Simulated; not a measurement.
**Trial inputs on Se**

The reference input for the program (plane-wave DFT with PAW):

```yaml
crystal:
  lattice:
    - [-1.7034486149, 1.7034486149, 1.7034486149]
    - [1.7034486149, -1.7034486149, 1.7034486149]
    - [1.7034486149, 1.7034486149, -1.7034486149]
  atoms:
    - { symbol: Se, position: [0.0, 0.0, 0.0] }
basis:
  ecutwfc: 420
kpoints:
  mp_grid: { grid: [10, 10, 10] }
hamiltonian:
  xc: pbe
scf:
  occupations: { method: gaussian, width: 0.1 }
output:
  forces: true
  stress: true
  eigenvalues: true
```

Command:

```bash
dft run input.yaml --threads 1 --pin off --max-ram 1331MiB --backend cpu --events-out ev --progress --plain --runs-dir out
```

The run converges in 6 SCF iterations on 47 irreducible k-points: pressure 2.01 GPa, no gap.

Settings here are deliberately varied, not converged. Each trial's input is given as a difference from the reference's; energies are extrapolated to zero smearing where there is one, and pressure is positive in compression.

Trial 1:

```diff
 kpoints:
-  mp_grid: { grid: [10, 10, 10] }
+  mp_grid: { grid: [4, 4, 4], shift: [0.5, 0.5, 0] }
```

How does this run end?

The run converges in 6 SCF iterations on 15 irreducible k-points: energy 72.0 meV per atom below the reference, pressure 1.56 GPa, no gap. It warns that the mesh lowers the symmetry.

Trial 2:

```diff
 basis:
-  ecutwfc: 420
+  ecutwfc: "16 Ry"
 scf:
-  occupations: { method: gaussian, width: 0.1 }
+  occupations: { method: fermi_dirac, width: 0.067 }
+  convergence: { dr2_threshold: "1e-12 eV" }
+accuracy: low
```

What does the program give?

The run converges in 9 SCF iterations on 47 irreducible k-points: energy 1.57 eV per atom above the reference, pressure 3.92 GPa (unreliable at so low a cutoff), no gap. It warns that the cutoff lies under the recommended one, 420 eV for these potentials.

Trial 3 (strained):

```diff
 crystal:
   lattice:
-    - [-1.7034486149, 1.7034486149, 1.7034486149]
-    - [1.7034486149, -1.7034486149, 1.7034486149]
-    - [1.7034486149, 1.7034486149, -1.7034486149]
+    - [-1.6324242092, 1.7178727665, 1.6397357818]
+    - [1.7252287346, -1.6784968912, 1.6931644318]
+    - [1.5906932293, 1.6367659113, -1.6003599065]
 hamiltonian:
-  xc: pbe
+  xc: pbesol
```

How does this run end?

The run converges in 6 SCF iterations on 504 irreducible k-points: pressure 4.05 GPa, no gap.

Trial 4:

```diff
 basis:
-  ecutwfc: 420
+  ecutwfc: "24 Ha"
```

What does the program give?

The run converges in 6 SCF iterations on 47 irreducible k-points: energy 0.59 meV per atom below the reference, pressure 2.00 GPa, no gap.

Trial 5 (the one atom moved, which only shifts the crystal as a whole):

```diff
 crystal:
   atoms:
-    - { symbol: Se, position: [0.0, 0.0, 0.0] }
+    - { symbol: Se, position: [0.667, 0.604, 0.228] }
 basis:
-  ecutwfc: 420
+  ecutwfc: 310
```

How does this run end?

The run converges in 6 SCF iterations on 47 irreducible k-points: energy 14.8 meV per atom above the reference, pressure 2.01 GPa, no gap. It warns that the cutoff lies under the recommended one, 420 eV for these potentials.

Trial 6:

```diff
-basis:
-  ecutwfc: 420
+basis: {}
 kpoints:
-  mp_grid: { grid: [10, 10, 10] }
+  mp_grid: { grid: [4, 4, 4] }
 hamiltonian:
+  hubbard: { sites: [{ species: Se, l: p, u_eff: 1.3 }] }
 scf:
+  eigensolver: { kind: davidson, full_accuracy: true }
+  convergence: { dr2_threshold: "1e-3 eV" }
+  max_iter: 99
```

How does this run end?

The run converges in 3 SCF iterations on 8 irreducible k-points: pressure 0.84 GPa, no gap. It warns that the count of filled bands differs between k-points; that the SCF threshold is loose for the forces; that the SCF threshold is loose for the stress. Under a U the state reached may not be the lowest.

Trial 7:

```diff
 kpoints:
-  mp_grid: { grid: [10, 10, 10] }
+  mp_grid: { grid: [6, 6, 6] }
 scf:
+  lower_state_search: "off"
+magnetization:
+  spin_polarized: true
+  initial_magnetization: 0.0
+  spin_locking: { lock_magnetization: hard }
```

How does this run end?

The run converges in 5 SCF iterations on 16 irreducible k-points: energy 29.6 meV per atom above the reference, pressure 1.89 GPa, no gap, cell moment 0.00 μB. It warns that no starting moments were given; that the state wasn't tested for a lower one; that the SCF threshold is loose for the stress.

Trial 8 (the one atom moved, which only shifts the crystal as a whole):

```diff
 crystal:
   atoms:
-    - { symbol: Se, position: [0.0, 0.0, 0.0] }
+    - { symbol: Se, position: [-0.1710900424, -0.1120768238, -0.116258222] }
 hamiltonian:
+  dispersion: none
 scf:
-  occupations: { method: gaussian, width: 0.1 }
+  occupations: { method: tetrahedron_uncorrected }
```

What happens?

The run converges in 6 SCF iterations on 47 irreducible k-points: pressure 4.02 GPa, no gap. It warns that the printed bands weren't solved further after the SCF.

Trial 9:

```diff
 hamiltonian:
-  xc: pbe
+  xc: pbesol
```

What does the program give?

The run converges in 6 SCF iterations on 47 irreducible k-points: pressure -2.40 GPa, no gap.

Trial 10:

```diff
 crystal:
   atoms:
-    - { symbol: Se, position: [0.0, 0.0, 0.0] }
+    - { symbol: Se, position: [0.0, 0.0, 0.0], spin: 0.5 }
 basis:
-  ecutwfc: 420
+  ecutwfc: "44 Ry"
 kpoints:
-  mp_grid: { grid: [10, 10, 10] }
+  mp_grid: { grid: [2, 2, 2] }
 hamiltonian:
-  xc: pbe
+  xc: lda
+  dispersion: d4
 scf:
+  lower_state_search: "off"
+  mixing: { algorithm: anderson, preconditioner: ldos }
+  initial_density: { chi_scale: 0, normalization: atom }
+  max_iter: 58
 output:
+  populations: true
+magnetization:
+  spin_polarized: true
```

How does this run end?

The run converges in 16 SCF iterations on 3 irreducible k-points: pressure 11.35 GPa, no gap, cell moment 0.25 μB. It warns that the dispersion damping is borrowed from another functional; that the state wasn't tested for a lower one.

Trial 11:

```diff
 basis:
-  ecutwfc: 420
+  ecutwfc: 380
 hamiltonian:
+  hubbard: { sites: [{ species: Se, l: p, u_eff: 1.9 }] }
 scf:
-  occupations: { method: gaussian, width: 0.1 }
+  occupations: { method: fermi_dirac }
+  mixing: { algorithm: anderson, beta: 0.58, ndim: 20 }
+  initial_density: { chi_scale: 0, normalization: atom }
+  max_iter: 72
```

How does this run end?

The run converges in 5 SCF iterations on 47 irreducible k-points: pressure 2.53 GPa, no gap. It warns that the cutoff lies under the recommended one, 420 eV for these potentials; that the count of filled bands differs between k-points.

Trial 12:

```diff
 kpoints:
-  mp_grid: { grid: [10, 10, 10] }
+  mp_grid: { grid: [2, 2, 2] }
 scf:
-  occupations: { method: gaussian, width: 0.1 }
+  occupations: { method: gaussian }
+  n_extra_bands: 3
+  mixing: { algorithm: diis }
+  initial_density: { chi_scale: 0, normalization: atom }
+  max_iter: 81
 output:
+  populations: true
+relax:
+  adjacent_minimum: "off"
+  max_steps: 1
+  f_tol: 0.001
+  cell: {}
```

What does the program give?

The program refuses the input:

```text
Error: YAML parse error: error: line 17 column 24: unknown variant `diis`, expected one of auto, anderson, broyden, msr1
```

Next try, with these keys changed back:

```diff
 scf:
-  mixing: { algorithm: diis }
-  initial_density: { chi_scale: 0, normalization: atom }
```

The run stops unconverged after 8 SCF iterations:

```text
Error: variable-cell relaxation did not converge after 1 steps: max|allowed force component| = 0.00e0 eV/Å (threshold 1.0e-3), largest principal stress residual = 2.12e1 GPa on the free part of the cell (threshold 5.0e-2). Raise `relax.max_steps` over both its present limit and 1 …
```

Next try, with these keys changed back:

```diff
-relax:
-  adjacent_minimum: "off"
-  max_steps: 1
-  f_tol: 0.001
-  cell: {}
```

The run converges in 6 SCF iterations on 3 irreducible k-points: energy 868 meV per atom above the reference, pressure 21.21 GPa, no gap.

Time and hardware: 14 of the runs behind this (1 unconverged or failed) lasted 0.8 to 12 s of wall time each (median 1.6 s), on one thread (processor not recorded). Of these: PBE single point (8 runs), 0.8 to 2.7 s each; LDA+D4 single point, 1.8 s; PBE+U single point (2 runs), 1.5 to 2.6 s each; PBEsol single point (2 runs), 1.8 to 12 s each. The times give a sense of scale, and aren't a controlled comparison. The program was a development build.
